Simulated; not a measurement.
## Two inputs for SrHfO3

Cell: a Materials Project structure (computed, not necessarily an observed phase), atoms as given.

```cif
data_SrHfO3
_symmetry_space_group_name_H-M 'Cmcm'
_symmetry_Int_Tables_number 63
_cell_length_a 8.1114
_cell_length_b 8.2005
_cell_length_c 8.1593
_cell_angle_alpha 90.000
_cell_angle_beta 90.000
_cell_angle_gamma 90.000
loop_
_atom_site_label
_atom_site_type_symbol
_atom_site_symmetry_multiplicity
_atom_site_Wyckoff_symbol
_atom_site_fract_x
_atom_site_fract_y
_atom_site_fract_z
Sr1 Sr 4 c 0.5000 0.5095 0.7500
Sr3 Sr 4 c 0.5000 0.0066 0.7500
Hf Hf 8 d 0.2500 0.7500 0.0000
O9 O 8 g 0.7071 0.7466 0.7500
O13 O 8 f 0.5000 0.2810 0.5419
O17 O 8 e 0.2830 0.0000 0.0000
```

One atom of each set is listed; the run and its k-mesh use a cell of 20 atoms with edges of 5.77, 5.77, 8.16 Å.

Reference run. The numbers come from a DFT calculation (PBE, plane waves and PAW, scalar-relativistic, 420 eV cutoff, Γ-centred 4×4×3 k-points, Fermi–Dirac smearing 0.02 eV).

**Question.** The input is changed as follows: `accuracy`: not typed → high; `basis.xc_grid`: not typed → 4. What happens to V_zz (10²¹ V/m²) and η?

**Answer.** 

```json
{"site": "Sr1", "V_zz reference": "-7.98", "η reference": "0.53", "V_zz changed": "-7.98", "η changed": "0.53"}
{"site": "Sr3", "V_zz reference": "-1.77", "η reference": "0.97", "V_zz changed": "-1.77", "η changed": "0.97"}
{"site": "Hf", "V_zz reference": "-1.43", "η reference": "0.03", "V_zz changed": "-1.43", "η changed": "0.03"}
{"site": "O9", "V_zz reference": "0.78", "η reference": "0.72", "V_zz changed": "0.78", "η changed": "0.73"}
{"site": "O13", "V_zz reference": "1.06", "η reference": "0.08", "V_zz changed": "1.06", "η changed": "0.08"}
{"site": "O17", "V_zz reference": "-0.97", "η reference": "0.32", "V_zz changed": "-0.97", "η changed": "0.32"}
```

No V_zz moves by more than 0.01. SCF iterations: 7 and 10.

On the reference run: At this cell the PBE pressure is 6 GPa, so with PBE the cell would grow if it were relaxed. The entry's cell may itself be off. Without spin–orbit coupling the gradients at and beside Hf can be off by some per cent, at some sites by more.

Time and hardware: of two timed runs behind this (inputs of 20 atoms), the shorter took 50 s of wall time and the longer 65 s, on one thread of Arm Neoverse V2. Launch command: `dft run input.yaml --threads 1 --pin off --max-ram 3072MiB --backend cpu --events-out ev --progress --plain --runs-dir out`. The hosts were shared with other jobs. The program was a development build.
